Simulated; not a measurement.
# Calculated ¹⁷O NMR of the central transition for TaNO

Cell: a COD entry whose atoms were relaxed with PBE, the cell held.

```cif
data_TaNO
_symmetry_space_group_name_H-M 'C2/m'
_symmetry_Int_Tables_number 12
_cell_length_a 12.9862
_cell_length_b 3.8909
_cell_length_c 6.7254
_cell_angle_alpha 90.000
_cell_angle_beta 107.413
_cell_angle_gamma 90.000
loop_
_atom_site_label
_atom_site_type_symbol
_atom_site_symmetry_multiplicity
_atom_site_Wyckoff_symbol
_atom_site_fract_x
_atom_site_fract_y
_atom_site_fract_z
Ta1 Ta 4 i 0.6028 0.0000 0.2076
Ta3 Ta 4 i 0.3103 0.0000 0.1948
N5 N 4 i 0.7595 0.0000 0.1482
N7 N 4 i 0.4455 0.0000 0.1367
O9 O 4 i 0.1338 0.0000 0.2110
O11 O 4 i 0.3597 0.0000 0.4933
```

One atom of each set is listed; the run and its k-mesh use a cell of 12 atoms with edges of 6.78, 6.78, 6.73 Å.

The numbers come from a DFT calculation (PBE, plane waves and PAW, scalar-relativistic, 420 eV cutoff, Γ-centred 8×8×5 k-points, Fermi–Dirac smearing 0.02 eV).

¹⁷O has I = 5/2 and Q = -25.58 mb (Pyykkö 2018); at 7.05 T its Larmor frequency is ν₀ = 40.7 MHz. Only the quadrupole interaction is simulated: positions count from each site's isotropic chemical shift, and J coupling is left out, as are shift anisotropy and dipolar coupling, which fast spinning averages.

The O sites: O9 (2 atoms; 3 Ta at 1.99–2.33 Å); O11 (2 atoms; 2 Ta at 1.92 Å, angle 175°).

Fitted components of the simulated spectrum:

```csv
component,|C_Q| (MHz),η
A,0.766,0.57
B,1.71,0.84
```

Q: Which site most likely gives which component?

A: By the calculation, A is O11, B is O9. At O11 V_zz points along the line of its two bonds (within 4°). Like point charges on the first shell alone (each adding as 1/d³) would put O11 above O9: the covalent part of each bond and the atoms beyond the first shell count as well.

At this cell the principal stresses reach 5 GPa in size with PBE, which can matter for small gradients. Without spin–orbit coupling the gradients at and beside Ta can be off by some per cent, at some sites by more.

Timing: the run behind this (12 atoms in its input) took 31 s on 4 threads of Intel Xeon 6975P-C (Granite Rapids), with a peak memory of 1.2 GiB. The command was `dft run input.yaml --threads 4 --pin off --max-ram 8192MiB --backend cpu --events-out ev --progress --plain --runs-dir out`. The host was shared, and the program was a development build.
